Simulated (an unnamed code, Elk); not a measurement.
## LiAg: computed DOS

```
Li Ag
1.0
     3.12274    0.00000    0.00000
     0.00000    3.12274    0.00000
     0.00000    0.00000    3.12274
Li Ag
1 1
Direct
  0.50000 0.50000 0.50000
  0.00000 0.00000 0.00000
```

The cell is the one relaxed in the Materials Project (mp-2426), not relaxed further here; entries there can be hypothetical.

All numbers below come from DFT, PBE, all-electron APW+lo, Dirac cores, scalar-relativistic bands (Elk 11.2.3 with local patches).

The runs use a Γ-centred 9×9×9 k mesh, Fermi–Dirac smearing of 0.0544 eV, R·Kmax = 8 on the mean sphere radius, lmax = 10, no spin polarisation; the unnamed code's LAPW agrees with Elk's plain run of this crystal in finding no gap (where the two part, Elk's levels and gaps are left out).

States per eV and cell, averaged over 0.4 eV, from -6.3 to 6.6 eV, with energies (bin centres) from the Fermi level; empty bins are left out. The partial columns, the largest 3 alone, are parts inside the muffin-tin spheres by angular momentum, or the part between the spheres (interstitial), summed over atoms of an element.

```json
{"E (eV)": "-6.2", "total": "0.07", "Ag d": "0.00", "interstitial": "0.04", "Ag p": "0.00"}
{"E (eV)": "-5.8", "total": "0.61", "Ag d": "0.29", "interstitial": "0.19", "Ag p": "0.00"}
{"E (eV)": "-5.4", "total": "4.30", "Ag d": "3.31", "interstitial": "0.71", "Ag p": "0.02"}
{"E (eV)": "-5.0", "total": "6.63", "Ag d": "5.46", "interstitial": "0.88", "Ag p": "0.05"}
{"E (eV)": "-4.7", "total": "6.09", "Ag d": "5.35", "interstitial": "0.57", "Ag p": "0.04"}
{"E (eV)": "-4.3", "total": "5.54", "Ag d": "5.14", "interstitial": "0.32", "Ag p": "0.02"}
{"E (eV)": "-3.9", "total": "3.16", "Ag d": "2.84", "interstitial": "0.21", "Ag p": "0.03"}
{"E (eV)": "-3.5", "total": "0.91", "Ag d": "0.66", "interstitial": "0.14", "Ag p": "0.03"}
{"E (eV)": "-3.1", "total": "0.36", "Ag d": "0.11", "interstitial": "0.14", "Ag p": "0.03"}
{"E (eV)": "-2.7", "total": "0.39", "Ag d": "0.10", "interstitial": "0.15", "Ag p": "0.03"}
{"E (eV)": "-2.3", "total": "0.51", "Ag d": "0.13", "interstitial": "0.21", "Ag p": "0.05"}
{"E (eV)": "-2.0", "total": "0.55", "Ag d": "0.12", "interstitial": "0.23", "Ag p": "0.05"}
{"E (eV)": "-1.6", "total": "0.45", "Ag d": "0.08", "interstitial": "0.20", "Ag p": "0.05"}
{"E (eV)": "-1.2", "total": "0.37", "Ag d": "0.05", "interstitial": "0.17", "Ag p": "0.05"}
{"E (eV)": "-0.8", "total": "0.34", "Ag d": "0.04", "interstitial": "0.16", "Ag p": "0.05"}
{"E (eV)": "-0.4", "total": "0.43", "Ag d": "0.05", "interstitial": "0.21", "Ag p": "0.08"}
{"E (eV)": "0.0", "total": "0.52", "Ag d": "0.06", "interstitial": "0.27", "Ag p": "0.10"}
{"E (eV)": "0.4", "total": "0.72", "Ag d": "0.07", "interstitial": "0.38", "Ag p": "0.16"}
{"E (eV)": "0.7", "total": "0.69", "Ag d": "0.07", "interstitial": "0.36", "Ag p": "0.16"}
{"E (eV)": "1.1", "total": "0.62", "Ag d": "0.06", "interstitial": "0.32", "Ag p": "0.14"}
{"E (eV)": "1.5", "total": "0.57", "Ag d": "0.06", "interstitial": "0.30", "Ag p": "0.13"}
{"E (eV)": "1.9", "total": "0.52", "Ag d": "0.06", "interstitial": "0.27", "Ag p": "0.12"}
{"E (eV)": "2.3", "total": "0.47", "Ag d": "0.05", "interstitial": "0.25", "Ag p": "0.11"}
{"E (eV)": "2.7", "total": "0.41", "Ag d": "0.05", "interstitial": "0.22", "Ag p": "0.10"}
{"E (eV)": "3.1", "total": "0.36", "Ag d": "0.04", "interstitial": "0.18", "Ag p": "0.08"}
{"E (eV)": "3.4", "total": "0.32", "Ag d": "0.03", "interstitial": "0.15", "Ag p": "0.06"}
{"E (eV)": "3.8", "total": "0.33", "Ag d": "0.03", "interstitial": "0.15", "Ag p": "0.06"}
{"E (eV)": "4.2", "total": "0.40", "Ag d": "0.04", "interstitial": "0.19", "Ag p": "0.08"}
{"E (eV)": "4.6", "total": "0.51", "Ag d": "0.05", "interstitial": "0.24", "Ag p": "0.11"}
{"E (eV)": "5.0", "total": "0.61", "Ag d": "0.07", "interstitial": "0.29", "Ag p": "0.12"}
{"E (eV)": "5.4", "total": "0.59", "Ag d": "0.07", "interstitial": "0.29", "Ag p": "0.11"}
{"E (eV)": "5.8", "total": "0.61", "Ag d": "0.07", "interstitial": "0.30", "Ag p": "0.11"}
{"E (eV)": "6.1", "total": "0.54", "Ag d": "0.06", "interstitial": "0.27", "Ag p": "0.10"}
{"E (eV)": "6.5", "total": "0.59", "Ag d": "0.07", "interstitial": "0.31", "Ag p": "0.09"}
```

**Question.** Which of the resolved shells contributes most within 0.3 eV of the Fermi level?

**Answer.** Ag p, with 21 % of all states there; Ag d follows with 11 %.

**Question.** Where is the centre of the filled Ag d states between -15 eV and the top of the filled states?

**Answer.** -4.58 eV from the Fermi level.

Wall times with 2 atoms in the input: unnamed code, 6.1 s, on one thread (processor not recorded). The unnamed code was a development build.
